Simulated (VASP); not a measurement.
Crystal: AlP.

```xyz
2
Lattice="0.0000 2.7255 2.7255 2.7255 0.0000 2.7255 2.7255 2.7255 0.0000" Properties=species:S:1:pos:R:3 pbc="T T T"
P     4.0882    4.0882    4.0882
Al    0.0000    0.0000    0.0000
```

Program: VASP 6.6.1. Alike in all runs: task band structure; potentials or basis VASP PAW PBE potentials, release 64 (P, Al); no spin polarisation; cell as given; k mesh 6 × 6 × 6; cutoff (eV) 520; smearing gaussian 0.02 eV.

Question: Order these runs on this cell by their band gap on the k mesh, lowest first.
A. level HSE06; screening parameter 0.2 1/A
B. level HSE03
C. level PBE0; exchange at q = 0 truncated

Answer: B (2.09 eV), A (2.28 eV), C (2.94 eV).

Cost: 3 timed runs behind this (inputs of 2 atoms) took 3.4 to 3.7 min of wall time each, on 4 MPI ranks of Intel Xeon Platinum 8488C (Sapphire Rapids). The hosts were shared with other jobs.
